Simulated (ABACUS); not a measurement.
# TbN (Fm-3m) in ABACUS: further runs

One crystal, TbN, is run at these levels: PBE; tasks: single point.

Program: ABACUS 3.10.1. These are calculated values, not measurements. Logs are shortened: lines on timing, memory, paths and dates and some standing lists are left out, and cuts for length are marked.

## Step 1: The crystal as given

The structure is cubic, space group Fm-3m (No. 225). The conventional cell has a = 4.933 Å, b = 4.933 Å, c = 4.933 Å, α = 90.00°, β = 90.00°, γ = 90.00°. Tb (site symmetry m-3m) has 6 N at 2.47 Å as nearest neighbours. N (site symmetry m-3m) is surrounded by 6 Tb at 2.47 Å.

## Step 2: Single point, PBE, collinear spin, ferromagnetic start

File INPUT:

```
INPUT_PARAMETERS
suffix              TbN
calculation         scf
basis_type          pw
pseudo_dir          ./
symmetry            1
dft_functional      pbe
ecutwfc             84
pseudo_rcut         10
nspin               2
nbands              12
ks_solver           dav
smearing_method     fd
smearing_sigma      0.00367493
scf_thr             1e-08
scf_nmax            100
mixing_type         broyden
mixing_beta         0.4
cal_force           1
cal_stress          1
kpar                4
```

File STRU:

```
ATOMIC_SPECIES
Tb 158.9254 Tb.upf
N 14.0070 N.upf

LATTICE_CONSTANT
1.8897261246

LATTICE_VECTORS
0.0000000000 2.4665000000 2.4665000000
2.4665000000 0.0000000000 2.4665000000
2.4665000000 2.4665000000 0.0000000000

ATOMIC_POSITIONS
Direct

Tb
0.0
1
0.0000000000 0.0000000000 0.0000000000 1 1 1 mag 0

N
0.0
1
0.5000000000 0.5000000000 0.5000000000 1 1 1 mag 0
```

File KPT:

```
K_POINTS
0
Gamma
9 9 9 0 0 0
```

Potentials or basis: PseudoDojo NC SR 0.4.1 PBE standard, lanthanides 3+ (f in core), plane waves.

The run is started by

```bash
OMP_NUM_THREADS=1 mpirun -np 4 abacus > log
```

running log:

```text
ABACUS v3.10.1

               Atomic-orbital Based Ab-initio Computation at UStc

 ------------------------------------------------------------------------------------

 READING GENERAL INFORMATION
                           global_out_dir = OUT.TbN/
                           global_in_card = INPUT
                               pseudo_dir = ./
[... 8 lines left out ...]

 READING ATOM TYPE 1
                               atom label = Tb
                      L=0, number of zeta = 1
                      L=1, number of zeta = 1
                      L=2, number of zeta = 1
             number of atom for this type = 1
               magnetization of element 1 = 0

 READING ATOM TYPE 2
                               atom label = N
                      L=0, number of zeta = 1
                      L=1, number of zeta = 1
                      L=2, number of zeta = 1
             number of atom for this type = 1
               magnetization of element 2 = 0
          Autoset magnetism for this atom = 1
          Autoset magnetism for this atom = 1

                        TOTAL ATOM NUMBER = 2
DIRECT COORDINATES
    atom                   x                   y                   z     mag                  vx                  vy                  vz
taud_Tb1            0.0000000000        0.0000000000        0.0000000000  1.0000        0.0000000000        0.0000000000        0.0000000000
taud_N1            0.5000000000        0.5000000000        0.5000000000  1.0000        0.0000000000        0.0000000000        0.0000000000

                          Volume (Bohr^3) = 202.521
                             Volume (A^3) = 30.0105

 Lattice vectors: (Cartesian coordinate: in unit of a_0)
                   +0             +2.4665             +2.4665
              +2.4665                  +0             +2.4665
              +2.4665             +2.4665                  +0
 Reciprocal vectors: (Cartesian coordinate: in unit of 2 pi/a_0)
            -0.202716           +0.202716           +0.202716
            +0.202716           -0.202716           +0.202716
            +0.202716           +0.202716           -0.202716
 The esolver type has been set to : ksdft_pw

                PAO radial cut off (Bohr) = 10

 Read in pseudopotential file is Tb.upf
                     pseudopotential type = NC
          exchange-correlation functional = PBE
                 nonlocal core correction = 1
                        valence electrons = 11
                                     lmax = 3
                           number of zeta = 4
                     number of projectors = 7
                           L of projector = 0
                           L of projector = 0
                           L of projector = 1
                           L of projector = 1
                           L of projector = 2
                           L of projector = 2
                           L of projector = 3
                PAO radial cut off (Bohr) = 10

 Read in pseudopotential file is N.upf
                     pseudopotential type = NC
          exchange-correlation functional = PBE
                 nonlocal core correction = 1
                        valence electrons = 5
                                     lmax = 1
                           number of zeta = 2
                     number of projectors = 4
                           L of projector = 0
                           L of projector = 0
                           L of projector = 1
                           L of projector = 1
     initial pseudo atomic orbital number = 14
 The readin total magnetization is 2

 SETUP THE ELECTRONS NUMBER
            electron number of element Tb = 11
      total electron number of element Tb = 11
             electron number of element N = 5
       total electron number of element N = 5
            AUTOSET number of electrons:  = 16
                           occupied bands = 8
                                   NBANDS = 12
                                   NLOCAL = 18

 SETUP THE PLANE WAVE BASIS
 energy cutoff for charge/potential (unit:Ry) = 336
            fft grid for charge/potential = [ 40, 40, 40 ]
                        fft grid division = [ 1, 1, 1 ]
        big fft grid for charge/potential = [ 40, 40, 40 ]
                                     nbxx = 64000
                                     nrxx = 64000

 SETUP PLANE WAVES FOR CHARGE/POTENTIAL
                    number of plane waves = 20995
                         number of sticks = 1015

 PARALLEL PW FOR CHARGE/POTENTIAL
     PROC   COLUMNS(POT)             PW
        1           1015          20995
 --------------- sum -------------------
        1           1015          20995
                            number of |g| = 249
                                  max |g| = 30.3684
                                  min |g| = 0

----------- Double Check Mixing Parameters Begin ------------
mixing_type: broyden
mixing_beta: 0.4
mixing_gg0: 1
mixing_gg0_min: 0.1
mixing_beta_mag: 1.6
mixing_gg0_mag: 0
mixing_ndim: 8
----------- Double Check Mixing Parameters End ------------

 LATTICE VECTORS: (CARTESIAN COORDINATE: IN UNIT OF A0)
                   +0             +2.4665             +2.4665
              +2.4665                  +0             +2.4665
              +2.4665             +2.4665                  +0
                       right hand lattice = 1
                                   NORM_A = 3.48816
                                   NORM_B = 3.48816
                                   NORM_C = 3.48816
                           ALPHA (DEGREE) = 60
                           BETA  (DEGREE) = 60
                           GAMMA (DEGREE) = 60

 The lattice vectors have been changed (STRU_SIMPLE.cif)

(for optimal symmetric configuration:)
                             BRAVAIS TYPE = 3
                     BRAVAIS LATTICE NAME = 03. Cubic F (face-centered)
                                    ibrav = 3
                                    IBRAV = 3
                                  BRAVAIS = FACE CENTERED CUBIC
                       LATTICE CONSTANT A = 4.933
Original cell was already a primitive cell.
                        ROTATION MATRICES = 48
              PURE POINT GROUP OPERATIONS = 48
                   SPACE GROUP OPERATIONS = 48
                              POINT GROUP = O_h
               POINT GROUP IN SPACE GROUP = O_h

 SETUP K-POINTS
                                    nspin = 2
                   Input type of k points = Monkhorst-Pack(Gamma)
                                   nkstot = 729
                       right hand lattice = 1
(for reciprocal lattice: )
                             BRAVAIS TYPE = 2
                     BRAVAIS LATTICE NAME = 02. Cubic I (body-centered)
                                    ibrav = 2
                       right hand lattice = 1
(for k-lattice: )
                             BRAVAIS TYPE = 2
                     BRAVAIS LATTICE NAME = 02. Cubic I (body-centered)
                                    ibrav = 2
                       right hand lattice = 1
                        ROTATION MATRICES = 48
                               nkstot_ibz = 35
K-POINTS REDUCTION ACCORDING TO SYMMETRY
     IBZ    DIRECT_X    DIRECT_Y    DIRECT_Z  WEIGHT  ibz2bz
       1  0.00000000  0.00000000  0.00000000  0.0014       0
       2  0.11111111  0.11111111  0.11111111  0.0110       1
       3  0.22222222  0.22222222  0.22222222  0.0110       2
       4  0.33333333  0.33333333  0.33333333  0.0110       3
       5  0.44444444  0.44444444  0.44444444  0.0110       4
       6  0.11111111  0.11111111  0.00000000  0.0082      10
[... 22 lines left out ...]
      29  0.44444444  0.33333333  0.11111111  0.0329     112
      30 -0.44444444  0.44444444  0.22222222  0.0658     113
[... 5 further k points ...]

                               nkstot now = 35
[... K-POINTS DIRECT COORDINATES: 35 rows ...]

           k-point number in this process = 9
       minimum distributed K point number = 8
[... stars of the k points ...]
                             nks(nspin=2) = 18
                          nkstot(nspin=2) = 70

[... K-POINTS CARTESIAN COORDINATES: 18 rows ...]

[... K-POINTS DIRECT COORDINATES: 18 rows ...]

 SETUP PLANE WAVES FOR WAVE FUNCTIONS
     energy cutoff for wavefunc (unit:Ry) = 84
              fft grid for wave functions = [ 40, 40, 40 ]
                    number of plane waves = 3119
                         number of sticks = 283

 PARALLEL PW FOR WAVE FUNCTIONS
     PROC   COLUMNS(POT)             PW
        1            283           3119
 --------------- sum -------------------
        1            283           3119

 SETUP NONLOCAL PSEUDOPOTENTIALS IN PLANE WAVE BASIS
 Tb non-local projectors:
 projector 1 L=0
 projector 2 L=0
 projector 3 L=1
 projector 4 L=1
 projector 5 L=2
 projector 6 L=2
 projector 7 L=3
 N non-local projectors:
 projector 1 L=0
 projector 2 L=0
 projector 3 L=1
 projector 4 L=1
      TOTAL NUMBER OF NONLOCAL PROJECTORS = 33

 Init Non-Local PseudoPotential table :
 Init Non-Local-Pseudopotential done.

                                     npwx = 2685

 Make real space PAO into reciprocal space.
       max mesh points in Pseudopotential = 1001
     dq(describe PAO in reciprocal space) = 0.01
                                    max q = 1104

 number of pseudo atomic orbitals for Tb is 4
WARNING: norm of atomic wavefunction # 3 of atomic type Tb is 0.999439, renormalized
WARNING: norm of atomic wavefunction # 4 of atomic type Tb is 0.999197, renormalized

 number of pseudo atomic orbitals for N is 2
WARNING: norm of atomic wavefunction # 2 of atomic type N is 0.999999, renormalized

 -------------------------------------------
 SELF-CONSISTENT
 -------------------------------------------
                                 init_chg = atomic

 PW ALGORITHM --------------- ION=   1  ELEC=   1--------------------------------
          total magnetism (Bohr mag/cell) = 0.00548572
       absolute magnetism (Bohr mag/cell) = 0.232121
                        nelec for spin up = 8.00274
                      nelec for spin down = 7.99726

 Density error is 0.725687927739
                          Error Threshold = 0.01
----------------------------------------------------------
     Energy           Rydberg                 eV
----------------------------------------------------------
 E_KohnSham     -106.1089126259      -1443.6858202969
 E_Harris       -104.9344864289      -1427.7069321363
 E_Fermi        0.9123281935         12.4128618777
----------------------------------------------------------
[... 151 lines left out ...]
 Density error is 1.85285540522e-10
                          Error Threshold = 6.82642853043e-11
----------------------------------------------------------
     Energy           Rydberg                 eV
----------------------------------------------------------
 E_KohnSham     -106.2874430020      -1446.1148506775
 E_KS(sigma->0) -106.2874166683      -1446.1144923892
 E_Harris       -106.2874325275      -1446.1147081650
 E_band         -3.7377804277        -50.8551116890
 E_one_elec     -5.3652907215        -72.9985252389
 E_Hartree      11.5349427867        156.9409480027
 E_xc           -27.7907826046       -378.1129953024
 E_Ewald        -84.6662597951       -1151.9435615623
 E_entropy(-TS) -0.0000526674        -0.0007165766
 E_descf        0.0000000000         0.0000000000
 E_exx          0.0000000000         0.0000000000
 E_Fermi        0.9116759718         12.4039879462
----------------------------------------------------------

 charge density convergence is achieved
 final etot is -1446.1148507 eV
 EFERMI = 12.403987946 eV

 STATE ENERGY(eV) AND OCCUPATIONS    NSPIN == 2
SPIN UP :
 1/9 kpoint (Cartesian) = 0.0000 0.0000 0.0000 (2685 pws)
       1       -31.7225     0.00137174
       2       -8.10812     0.00137174
       3       -8.10812     0.00137174
       4       -8.10812     0.00137174
       5      -0.609791     0.00137174
       6        12.3765    0.000869518
       7        15.4305    7.07188e-30
       8        15.4305    7.07188e-30
       9        15.4305    7.07188e-30
      10        16.1056    9.67095e-36
      11        17.6156    7.40437e-49
      12        17.6156    7.40437e-49
[... 57 lines left out ...]
 6/9 kpoint (Cartesian) = 0.0000 0.0000 0.045048 (2673 pws)
       1       -31.7080     0.00823045
       2       -8.27068     0.00823045
       3       -8.15141     0.00823045
       4       -8.15141     0.00823045
       5      -0.322947     0.00823045
       6        11.0481     0.00823045
       7        12.1442     0.00818512
       8        12.1442     0.00818512
       9        14.8752    2.82430e-24
      10        16.2175    6.18980e-36
      11        16.2175    6.18980e-36
      12        16.6625    8.44951e-40

[... levels at 12 further k points ...]

------------------------------------------------------------------------------------------
 TOTAL-FORCE (eV/Angstrom)
------------------------------------------------------------------------------------------
                       Tb1         0.0000000000         0.0000000000         0.0000000000
                        N1         0.0000000000         0.0000000000         0.0000000000
------------------------------------------------------------------------------------------

----------------------------------------------------------------
 TOTAL-STRESS (KBAR)
----------------------------------------------------------------
        -0.3478996651         0.0000000000        -0.0000000000
         0.0000000000        -0.3478996651        -0.0000000000
         0.0000000000        -0.0000000000        -0.3478996651
----------------------------------------------------------------
 TOTAL-PRESSURE: -0.347900 KBAR

 --------------------------------------------
 !FINAL_ETOT_IS -1446.1148506774673024 eV
 --------------------------------------------
```

It took 12 s on 4 MPI ranks of Intel Xeon Platinum 8488C (Sapphire Rapids), shared host; peak memory 0.4 GiB.

Results:

* Free energy: -1446.1149 eV
* Band gap on the k mesh: none (metal or under the smearing width)
* Net moment: 0.00 μB per cell
* Absolute moment: 0.00 μB per cell

Caveat: the magnetic or orbital state may not be the lowest; all typed moments are zero, and the program then starts from 1 μB on every atom; spin-orbit coupling is left out, which moves the levels of the heavy elements; the 4f electrons are frozen in the core as for a trivalent ion, so they carry no moment and show no levels. The state reached can hang on the start; a lower one may exist.

(Part 1 of 2 ends here.)
